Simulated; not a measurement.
Runs of the program on TiAs. Symmetry: P6_3/mmc, No. 194, hexagonal system. Conventional cell: a = 3.680 Å, b = 3.680 Å, c = 6.024 Å, α = 90.00°, β = 90.00°, γ = 120.00°. As (site symmetry -6m2) is surrounded by 6 Ti at 2.60 Å. Around Ti (site symmetry -3m) lie 6 As at 2.60 Å. The cell is a database's computed one.

| task | level | cell | k mesh | smearing | atoms under strain | points for each segment of the path | gap on the mesh (eV) | pressure (GPa) |
| --- | --- | --- | --- | --- | --- | --- | --- | --- |
| single point | PBE | as given | 8 × 8 × 5 | gaussian 0.013 eV | - | - | none | 1.0 |
| relaxation of cell and atoms | BLYP+D3(BJ) | relaxed | 8 × 8 × 5 | fermi-dirac 0.05 eV | - | - | none | 0.0 |
| elastic constants | LDA | as given | 6 × 6 × 4 | fermi-dirac 0.05 eV | relaxed | - | none | (a) |
| band structure | PBEsol | as given | 8 × 8 × 5 | fermi-dirac 0.05 eV | - | 14 | none | -3.5 |
| elastic constants | PBE | as given | 6 × 6 × 4 | fermi-dirac 0.05 eV | relaxed | - | none | 1.0 |

Alike in all rows: potentials or basis built-in PAW; no spin polarisation; cutoff (eV) 420.

**Question.** Estimate the missing entries.

**Answer.** (a) -6.8.

Caveats: the PAW data sets come from PBE, with cores solved anew for the run's functional, which leaves a small shift of forces and pressure (some runs); elastic constants of metals need much finer meshes, so these are rough (some runs); the plane-wave basis is chosen anew once the cell has moved, so the energies of steps on either side of that aren't comparable (some runs); pairwise dispersion overbinds metals, which lowers pressure and volume (some runs); the cell is more than 3 GPa from zero pressure, which shifts response properties (some runs).

A k mesh can miss the band edges, and the runs leave out spin-orbit coupling on As.

A gap of «none» marks a metal or a gap under the smearing width.

Wall-clock times with 4 atoms in the input: PBE single point, 2.9 s; PBEsol band structure, 7.3 s; BLYP+D3(BJ) cell relaxation, 13 s; LDA elastic-constant run, 48 s; PBE elastic-constant run, 57 s. They ran on one thread of Intel Xeon at 2.3 GHz. Launch command: `dft run input.yaml --threads 1 --pin off --max-ram 3584MiB --backend cpu --events-out ev --progress --plain --runs-dir out`. This isn't a like-for-like benchmark. The hosts were shared, so the times are rough. The program was a development build.
